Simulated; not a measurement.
A 6-atom cell of YSF (P4/nmm) from a materials database, relaxed with r2SCAN, was run in a plane-wave code under altered settings. All numbers are computed, without spin polarisation but where a row says otherwise.

```yaml
crystal:
  lattice:
    - [3.77712, 0.00000, 0.00000]
    - [0.00000, 3.77712, 0.00000]
    - [0.00000, 0.00000, 6.81967]
  atoms:
    - { symbol: Y, position: [0.00000, 0.50000, 0.22697] }
    - { symbol: Y, position: [0.50000, 0.00000, 0.77303] }
    - { symbol: S, position: [0.00000, 0.50000, 0.64567] }
    - { symbol: S, position: [0.50000, 0.00000, 0.35433] }
    - { symbol: F, position: [0.00000, 0.00000, 0.00000] }
    - { symbol: F, position: [0.50000, 0.50000, 0.00000] }
```

The base run's other keys:
```yaml
kpoints:
  mp_grid: { grid: [4, 4, 2] }
hamiltonian:
  xc: hse06
scf:
  occupations: { method: fixed }
  n_extra_bands: 5
```

It takes 16 iterations with 1887 plane waves at 420 eV and 12 k points, and leaves a mean stress of -0.44 GPa. The gap over this mesh is 2.282 eV. It ran on 4 threads of Arm Neoverse N1 (shared host).

Outcomes, with energy and stress as changes against the base:
```
                                 setting    outcome  ΔF (meV/atom)  Δ mean stress (GPa)  gap on the mesh (eV)  iterations  wall time
PBE hybrid, exx coeff 0.4, omega 0.3 1/Å  converged              –                 -0.9                 2.556          21       27 s
                        basis.xc_grid: 3  converged            0.0                  0.0                 2.282          16       23 s
```
A dash marks a value that wasn't obtained or can't be compared. Stress is positive in compression. The base took 23 s. The base's mesh is coarse for a hybrid, so its own values aren't converged.

- PBE hybrid, exx coeff 0.4, omega 0.3 1/Å. That is 40 % exact exchange, screened with ω = 0.3 1/Å, against HSE06's 25 % screened at 0.208 1/Å. The mean stress moves by -0.9 GPa and the gap on the mesh by +0.274 eV (to 2.556). Totals of different functionals aren't comparable.

Within 1 meV an atom, 0.1 GPa and 0.005 eV of the base stay: basis.xc_grid: 3.

The stress of a hybrid is loosely converged in these runs.

The meshes of the hybrids are coarse, so their gaps aren't converged to the digits shown.
